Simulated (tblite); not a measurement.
Settings test, tblite on MgCdTe₂

Simulated with tblite 0.8.0. This is a test of settings. The cell began as a database structure and was relaxed with r2SCAN in plane waves (unnamed code). It may be hypothetical. All runs are without spin polarisation.

It is tetragonal, P-4m2 (No. 115); conventional cell a = 4.613 Å, c = 6.486 Å, 34.50 Å³ an atom. Mg is surrounded by 4 Te at 2.80 Å; Cd is surrounded by 4 Te at 2.84 Å; Te is surrounded by 2 Mg at 2.80 Å and 2 Cd at 2.84 Å.

The base run uses GFN1-xTB on a cluster of 32 atoms.

```python
import json
from ase import Atoms
from ase.build import make_supercell
from ase.units import Bohr, GPa, Hartree
from tblite.interface import Calculator

atoms = Atoms(['Mg', 'Cd', 'Te', 'Te'],
              cell=[[4.61297242, 0.0, 0.0], [0.0, 4.61297242, 0.0], [0.0, 0.0, 6.48564409]],
              scaled_positions=[[0.5, 0.5, 0.5], [0.0, 0.0, 0.0], [0.0, 0.5, 0.255698383], [0.5, 0.0, 0.744301617]],
              pbc=True)
cluster = make_supercell(atoms, [[2, 0, 0], [0, 2, 0], [0, 0, 2]])
calc = Calculator('GFN1-xTB', cluster.numbers, cluster.positions / Bohr, lattice=cluster.cell[:] / Bohr, periodic=cluster.pbc)
calc.set('temperature', 0.02 / Hartree)
calc.set('max-iter', 150)
res = calc.singlepoint()
levels = res.get('orbital-energies') * Hartree
nv = round(res.get('orbital-occupations').sum() / 2)
cells = len(cluster) // len(atoms)
out = {'energy_per_cell': res.get('energy') * Hartree / cells, 'homo': levels[nv - 1], 'lumo': levels[nv],
       'stress': (-res.get('virial') * Hartree / cluster.get_volume() / GPa).tolist(), 'charges': res.get('charges')[:len(atoms)].tolist(), 'electrons': 2 * nv / cells}
json.dump(out, open('results.json', 'w'))
for key, value in out.items():
    print(key, value)
```

Command: `python run.py`. It took 1.2 s on 1 thread of Arm Neoverse V2, with other jobs on the host, peak memory 0.099 GiB.

It converged with a gap of 0.22 eV and a pressure of 0.12 GPa (positive in compression). xTB was fitted to molecules, so gaps, charges and pressures of solids can be far off.

Each further run moved one setting: temperature (electronic temperature in eV); method (Hamiltonian); accuracy (scale of the thresholds); cluster (size of the cluster in conventional cells). Changes are from the base run, which isn't itself converged in every setting; energies of another Hamiltonian, functional, basis or charge aren't compared, and those at a high electronic temperature are mostly its entropy term.

```json
{"setting": "temperature = 0.1", "how it ended": "converged", "gap change (eV)": "0.11", "energy change (meV/atom)": "-4.8", "pressure change (GPa)": "0.41", "time (s)": "1.2"}
{"setting": "temperature = 0.3", "how it ended": "converged", "gap change (eV)": "0.25", "energy change (meV/atom)": "-39.0", "pressure change (GPa)": "1.03", "time (s)": "1.2"}
{"setting": "method = IPEA1-xTB", "how it ended": "converged", "gap change (eV)": "1.88", "energy change (meV/atom)": "–", "pressure change (GPa)": "-1.87", "time (s)": "1.2"}
{"setting": "accuracy = 1000.0 (poor on purpose)", "how it ended": "converged", "gap change (eV)": "0.00", "energy change (meV/atom)": "0.3", "pressure change (GPa)": "-0.01", "time (s)": "0.79"}
{"setting": "cluster = 1x1x1 (poor on purpose)", "how it ended": "converged", "gap change (eV)": "-0.22", "energy change (meV/atom)": "1976.2", "pressure change (GPa)": "18.02", "time (s)": "0.61"}
{"setting": "cluster = 3x3x3", "how it ended": "converged", "gap change (eV)": "0.36", "energy change (meV/atom)": "-268.8", "pressure change (GPa)": "-1.96", "time (s)": "4.5"}
```

accuracy = 1000.0 changes nothing that matters here.

Spin-orbit coupling is left out, which matters wherever the heavy atoms make up the band edges.
